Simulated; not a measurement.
LiBi: a sweep of one setting

```xyz
2
Lattice="3.3206 0.0000 0.0000 0.0000 3.3206 0.0000 0.0000 0.0000 4.3198" Properties=species:S:1:pos:R:3 pbc="T T T"
Li    1.6603    1.6603    2.1599
Bi    0.0000    0.0000    0.0000
```

Atoms are numbered in the order listed.

The cell is the one relaxed in the Materials Project (mp-22902), not relaxed further here; entries there can be hypothetical.

No spin–orbit coupling, which matters for the heavy atoms here.

The calculation used DFT, r2SCAN, all-electron LAPW, scalar-relativistic.

Sampling and basis: a Γ-centred 10×10×8 k mesh, Fermi–Dirac smearing of 0.03 eV, basis error target 0.5 meV/atom, no spin polarisation. One setting is then changed at a time.

```csv
k mesh,free energy less the base's (meV/atom),P (GPa),cutoff chosen (eV)
10×10×8 (base),0.0,0.22,188
3×3×2,-152,0.55,188
5×5×4,108,0.79,188
8×8×6,-14.8,0.12,188
14×14×11,-7.9,0.20,188
```

Time and hardware: 5 timed runs behind this (inputs of 2 atoms) took 3.6 to 36 s of wall time each (median 11 s), on one thread (processor not recorded). The program was a development build.
